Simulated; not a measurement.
Set up this calculation, as the native input.

| Item | Value |
| --- | --- |
| Task | single point |
| Functional | PBE |
| Potentials or basis | all-electron LAPW, scalar-relativistic |
| Cutoff | 250 eV (chosen from the basis error) |
| Basis error allowed | 0.001 eV/atom |
| k mesh | 8 × 8 × 8 |
| Occupations | fermi-dirac, width 0.05 eV |
| Spin | collinear spin, ferromagnetic start |
| Starting moments | [0.0, 4.0] μB |

MnSe:

```
Se Mn
1.0
     0.00000    2.73429    2.73429
     2.73429    0.00000    2.73429
     2.73429    2.73429    0.00000
Se Mn
1 1
Direct
  0.49184 0.49305 0.52051
  0.00102 0.01316 0.98315
```

The cell is a database's computed one.

The cell isn't the ideal one: atoms moved at random, drawn with an rms of 0.05 Å.

The input as run:

input.yaml

```yaml
crystal:
  lattice:
    - [0.0, 2.7342916492, 2.7342916492]
    - [2.7342916492, 0.0, 2.7342916492]
    - [2.7342916492, 2.7342916492, 0.0]
  atoms:
    - { symbol: Se, position: [0.491839, 0.493054, 0.52051] }
    - { symbol: Mn, position: [0.00102, 0.013162, -0.016852], spin: 4.0 }
kpoints:
  mp_grid: { grid: [8, 8, 8] }
scf:
  occupations: { method: fermi_dirac, width: 0.05 }
hamiltonian:
  xc: pbe
  pseudopotentials: { kind: all_electron, lapw: { basis_error: 0.001 } }
magnetization:
  spin_polarized: true
output:
  forces: true
  stress: true
  eigenvalues: true
  populations: true
```

Potentials or basis: all-electron LAPW, scalar-relativistic.

Command:

```console
$ dft run input.yaml --threads 2 --pin off --max-ram 6144MiB --backend cpu --events-out ev --progress --plain --runs-dir out
```

It gave:

- Pressure: -2.1 GPa
- Largest force: 0.262 eV/Å
- Band gap on the k mesh: none (metal or under the smearing width)
- Net moment: 4.71 μB per cell
- Absolute moment: 4.71 μB per cell
- Site moments: Se +0.12; Mn +4.39 μB
- Loewdin charges: Se -0.84; Mn +0.99 e

Caveat: the atomic charges don't sum to the cell's charge; a cell with one magnetic atom can't hold antiferromagnetic order, which such compounds often take; semilocal functionals often make such compounds metallic where correlation or magnetic order opens a gap, which also shifts bond lengths.

It took 110 s on 2 threads of Arm Neoverse V2, on a shared host, peak memory 1 GiB.
